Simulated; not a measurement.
**TiAl$_{2}$: an elastic constant from a strain scan**

These are results of DFT PBE, scalar-relativistic, plane waves, PAW, not measurements. Cutoff 420 eV, Γ-centred 12×12×12 k-points, Gaussian smearing of 0.15 eV. No spin polarisation. Energies are free energies at this smearing, counted from the undisturbed cell; pressure is positive in compression.

Zero of the scan (relaxed at this level; it needn't be the usual structure):

```
Ti Al
1.0
     1.96664   -6.07474    0.00000
     1.96664    6.07474    0.00000
     0.00000    0.00000    4.00775
Ti Al
2 4
Direct
  0.65602 0.34398 0.00000
  0.34398 0.65602 0.00000
  0.00000 0.00000 0.00000
  0.82709 0.17291 0.50000
  0.17291 0.82709 0.50000
  0.50000 0.50000 0.50000
```

The cell is strained by ε times the Voigt pattern (0, 0, 0, 1, 0, 0) (xx, yy, zz, yz, xz, xy; engineering shear) with fractional coordinates fixed. The cell holds 6 atoms in V0 = 95.76 Å³. The stress column is τ = (1/V0) dE/dε, got from the stress tensor σ (compression positive) at each point as −det(1 + εP) σ : P(1 + εP)⁻¹, with P the pattern as a tensor.

```csv
ε,ΔE (meV/atom),τ (GPa)
-0.0200,?,?
-0.0100,0.484,-0.974
0.0000,0.000,0.000
0.0050,0.121,0.487
0.0150,1.091,1.461
```

Task: Which combination of elastic constants does this scan measure, and how large is it?

Result: For small ε, τ = τ0 + Kε with K = pᵀCp, which for this pattern is C44 in the Cartesian frame shown. The parabola through τ at ε = -0.0100, 0 and 0.0050 has slope K = 97 GPa at zero. The energies per cell, E = NΔE, of the same two points give K = 2[E(ε₊)/ε₊ − E(ε₋)/ε₋]/[(ε₊ − ε₋)V0] = 97 GPa, in agreement. These are clamped-ion values.

Task: Predict the withheld row at ε = -0.0200 from the harmonic law, and compare.

Result: ΔE = V0(τ0 ε + Kε²/2)/N = 1.940 meV/atom and τ = -1.95 GPa. The calculation gives 1.940 meV/atom and -1.95 GPa, a miss of 0.01 meV/atom at most, so the harmonic law still holds here.

In a metal these slopes depend on the k mesh and the smearing.

Cost: 5 runs of about 4.1 core-minutes in all, on AMD EPYC 7R43 (Zen 3) (shared hosts).